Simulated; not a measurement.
Input for the program (plane-wave DFT, PAW):

```yaml
crystal:
  lattice:
    - [3.0765466, 0.0, 0.0]
    - [0.0, 3.0765466, 0.0]
    - [0.0, 0.0, 3.0765466]
  atoms:
    - { symbol: Ga, position: [0.0, 0.0, 0.0] }
    - { symbol: Ir, position: [0.5, 0.5, 0.5] }
basis:
  ecutwfc: 500
kpoints:
  mp_grid: { grid: [14, 14, 14] }
hamiltonian:
  xc: r2scan
scf:
  occupations: { method: gaussian, width: 0.1 }
output:
  forces: true
  stress: true
  eigenvalues: true
```

It can be run as
```bash
dft run input.yaml --threads 1 --pin off --backend cpu --events-out ev --progress --plain --runs-dir out  # memory cap (--max-ram) not shown
```

These are results of DFT r2SCAN, scalar-relativistic, plane waves, PAW, not measurements.

From the run's log, abridged:

```
Pseudopotentials: kind: paw
Pseudopotential: Ga, paw, valence charge 13, recommended cutoff 500 eV (meta_gga)
Pseudopotential: Ir, paw, valence charge 17, recommended cutoff 500 eV (meta_gga)
Functional definition: r2SCAN
Crystal: 2 atoms, lattice volume = 29.120 Å³
Basis set: ecut = 500 eV, 739 PW (Γ), exchange–correlation on 96×96×96 points (64 copies of the dense FFT grid, shifted against one another)
Bands: 19, of which v1, the nominal top of the filled ones, is band 15 counted from 1 (14 counted from 0)
Symmetry: 48 space group operations
Space group: Pm-3m (ITA 221), of the structure as read, at distance tolerance 3.1e-5 Å
k-points: 120 of 2744
Initial density: superposition of atomic densities (neutral atoms: chi_scale 0, normalization atom), corrected by the library's trained network
Initial wavefunctions: pseudopotential atomic-orbital guess
Functional: x = r2scan, c = r2scan; τ floored in thin density (d = 2e-4 eV/Å³)
SCF iter   1: F=—  HF=-15739.782921 eV  |F-HF|=—  |Δ(HF+E_count)|=         —  Δρ=1.29e-2  dr2=2.54e-2  dr2_τ=4.19e-2  ethr=1.77e-3  ⟨swp⟩=4.5  Hψ=9114  notcnv=0
SCF iter   2: F=—  HF=-15739.805588 eV  |F-HF|=—  |Δ(HF+E_count)|=   2.27e-2  Δρ=5.72e-3  dr2=4.45e-3  dr2_τ=4.80e-4  ethr=8.47e-5  ⟨swp⟩=2.0  Hψ=5037  notcnv=0  defer=1
SCF iter   3: F=—  HF=-15739.806259 eV  |F-HF|=—  |Δ(HF+E_count)|=   6.71e-4  Δρ=3.25e-3  dr2=2.49e-3  dr2_τ=3.61e-4  ethr=1.48e-5  ⟨swp⟩=2.8  Hψ=3816  notcnv=0  defer=1
SCF iter   4: F=—  HF=-15739.805830 eV  |F-HF|=—  |Δ(HF+E_count)|=   4.29e-4  Δρ=1.52e-3  dr2=4.32e-4  dr2_τ=1.05e-4  ethr=8.29e-6  ⟨swp⟩=2.3  Hψ=3608  notcnv=0  defer=1
SCF iter   5: F=—  HF=-15739.805790 eV  |F-HF|=—  |Δ(HF+E_count)|=   4.00e-5  Δρ=5.11e-4  dr2=3.61e-5  dr2_τ=1.49e-6  ethr=1.44e-6  ⟨swp⟩=2.0  Hψ=2597  notcnv=0  defer=1
SCF iter   6: F=—  HF=-15739.805794 eV  |F-HF|=—  |Δ(HF+E_count)|=   4.50e-6  Δρ=1.24e-4  dr2=2.98e-6  dr2_τ=1.05e-7  ethr=1.20e-7  ⟨swp⟩=2.0  Hψ=2918  notcnv=0  defer=1
SCF iter   7: F=-15739.805794 eV  HF=-15739.805794 eV  |F-HF|=5.55e-8  |Δ(HF+E_count)|=   5.11e-9  Δρ=1.78e-5  dr2=9.02e-8  dr2_τ=2.34e-9  ethr=3.33e-10  ⟨swp⟩=3.8  Hψ=9603  notcnv=0
SCF 1 converged in 7 iterations: F = -15739.805794 eV  dr2 = 9.02e-8
SCF converged after 7 iterations
Free energy (F): -15739.805794 eV
Harris-Foulkes:  -15739.805794 eV  (|F-HF|=5.55e-8)
Internal energy: -15739.803626 eV  (E = F + TS)
E sigma→0 (E₀):  -15739.804710 eV
Entropy (-TS):   -0.002168 eV (-1.084 meV/atom)
Fermi energy:    19.223218 eV
--- Per-component energies (eV) ---
  E_band       = -131.205742
  E_kinetic    = 740.598345
  E_local      = -2739.936995  (includes V_loc(G=0)·N_el)
  E_nonlocal   = 503.587144
  E_hartree    = 1201.929688
  E_xc         = -317.541475
  E_vxc        = -393.249940  (∫ρ·V_xc dr)
  E_paw        = -11256.877229  (= ΣΔE_a)
  E_vpaw       = -670.217963  (= ΣTr[D̂ρ^β])
  E_aug_tail   = -0.000047  (compensation charges beyond the density's cutoff)
  E_vtau       = 24.163927  (kinetic-family band-sum trace: ∫τ·v_τ [+ j·A + Jᵃ·Aᵃ] dr)
  E_ewald      = -3870.593093
  E_core_change = -0.969963  (= ΣΔE_core)
  E_smearing   = -0.002168  (= −TS)
--- Forces (eV/Å), atoms counted from 1 ---
  atom   1  Ga     0.00000000     0.00000000     0.00000000
  atom   2  Ir     0.00000000     0.00000000     0.00000000
--- Stress (GPa, compression-positive) ---
      -10.690996       0.000000       0.000000
        0.000000     -10.690996       0.000000
        0.000000       0.000000     -10.690996
  P = ⅓ Tr σ = -10.6910 GPa (-106.910 kbar)
--- Band table (eV; the first three rows and the last of 120) ---
  k-point 0: bands = ["-75.2686", "-31.5238", "-31.5238", "-31.5238", "3.1346", "3.1346", "3.3514", "3.3514", "3.3514", "6.3523", "14.2069", "14.2069", "17.6585", "17.6585", "17.6585", "23.1585", "23.1585", "23.1585", "28.4362"]
  k-point 1: bands = ["-75.2684", "-31.5301", "-31.5233", "-31.5233", "3.1372", "3.1449", "3.3491", "3.3491", "3.3527", "6.4546", "14.2239", "14.2312", "17.5057", "17.5057", "17.6616", "22.5596", "23.4127", "23.4127", "28.8889"]
  k-point 2: bands = ["-75.2678", "-31.5478", "-31.5219", "-31.5219", "3.1445", "3.1738", "3.3428", "3.3428", "3.3562", "6.7584", "14.2643", "14.2721", "17.1278", "17.1278", "17.6702", "21.3492", "24.0960", "24.0960", "29.5358"]
  k-point 119: bands = ["-75.2559", "-31.6235", "-31.6235", "-31.6235", "3.2166", "3.2166", "3.2166", "3.4870", "3.4870", "12.6547", "12.6547", "12.6547", "17.6348", "19.1102", "19.1102", "22.6603", "22.6603", "22.6603", "25.4653"]
```

The run converged.

Spin–orbit coupling is left out, which can shift energies with elements as heavy as these.

Timing: the r2SCAN single point behind this (2 atoms in its input) needed 6.7 s (wall time) on one thread (processor not recorded). The program was a development build.
